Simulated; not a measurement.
Runs of the program on PtS2. It takes space group P-3m1 (No. 164, trigonal). Conventional cell: a = 3.543 Å, b = 3.543 Å, c = 5.039 Å, α = 90.00°, β = 90.00°, γ = 120.00°. Pt (site symmetry -3m) has 6 S at 2.34 Å as nearest neighbours. Around S (site symmetry 3m) lie 3 Pt at 2.34 Å.

| task | level | potentials or basis | k mesh | cutoff (eV) | smearing | basis error allowed | gap on the mesh (eV) | pressure (GPa) | V0 of scaled cells (Å³/atom) | B0 (GPa) | largest force (eV/Å) |
| --- | --- | --- | --- | --- | --- | --- | --- | --- | --- | --- | --- |
| dielectric tensor | PBEsol | all-electron PAW datasets made for the crystal | 9 × 9 × 5 | 360 | fixed | - | 0.96 | - | - | - | - |
| phonons | PBEsol | all-electron LAPW, scalar-relativistic | 9 × 9 × 5 | 297 | fermi-dirac 0.05 eV | 0.002 eV/atom | 0.96 | - | - | - | 0.95 |
| single point | PBEsol | all-electron LAPW, scalar-relativistic | 9 × 9 × 5 | 299 | fermi-dirac 0.05 eV | 0.001 eV/atom | 0.96 | 6.4 | - | - | 0.95 |
| band structure | r2SCAN | all-electron LAPW, scalar-relativistic | 9 × 9 × 5 | 274 | fermi-dirac 0.05 eV | 0.002 eV/atom | (a) | (d) | - | - | 1.22 |
| single point | PBEsol | all-electron LAPW, scalar-relativistic | 5 × 5 × 3 | 274 | fermi-dirac 0.03 eV | 0.002 eV/atom | 1.27 | 6.4 | - | - | 0.98 |
| band structure | LDA | all-electron LAPW, scalar-relativistic | 9 × 9 × 5 | 275 | fermi-dirac 0.05 eV | 0.002 eV/atom | 0.91 | 3.6 | - | - | 0.81 |
| band structure | PBE | all-electron LAPW, scalar-relativistic | 9 × 9 × 5 | 274 | fermi-dirac 0.05 eV | 0.002 eV/atom | (c) | 11.6 | - | - | (b) |
| equation of state | PBEsol | all-electron LAPW, scalar-relativistic | 9 × 9 × 5 | - | fermi-dirac 0.05 eV | 0.002 eV/atom | - | - | 19.04 | 139 | - |
| band structure | PBEsol | all-electron LAPW, scalar-relativistic | 9 × 9 × 5 | 274 | fermi-dirac 0.05 eV | 0.002 eV/atom | 0.96 | 6.4 | - | - | 0.95 |
| equation of state | LDA | all-electron LAPW, scalar-relativistic | 9 × 9 × 5 | - | fermi-dirac 0.05 eV | 0.002 eV/atom | - | - | 18.69 | 147 | - |
| equation of state | PBEsol | all-electron LAPW, scalar-relativistic | 9 × 9 × 5 | - | fermi-dirac 0.05 eV | 0.001 eV/atom | - | - | 19.04 | 139 | - |

Alike in all rows: no spin polarisation; cell as given.

Problem. Fill in the values left out.

Solution. (a) 1.20; (b) 1.26; (c) 1.03; (d) 9.3.

Caveats: spin-orbit coupling is left out, which moves the levels of the heavy elements (some runs); an odd mesh through Γ misses points on the zone boundary, where band edges often lie (some runs); the cell was scaled at fixed shape and fractional positions, which overstates the stiffness of a crystal with free parameters, most of all of layers and chains (some runs); forces of over 1 eV/Å show positions far from the minimum, so gaps and moduli don't describe the material at rest (some runs).

A k mesh can miss the band edges, and the runs leave out spin-orbit coupling on Pt.

Not every run made on this cell is shown here.

Cost: 11 timed runs behind this took 2.4 s to 1.9 min of wall time each (median 31 s), on 2 threads of various AMD EPYC, Arm Neoverse and Intel Xeon processors. Of these: PBEsol single point (2 runs), 2.4 to 28 s each; LDA band structure, 27 s; PBE band structure, 28 s; r2SCAN band structure, 31 s; LDA equation of state, 97 s; PBEsol equation of state (2 runs), 98 s to 1.9 min each. The times give a sense of scale, and aren't a controlled comparison. The hosts were shared with other jobs. The program was a development build.
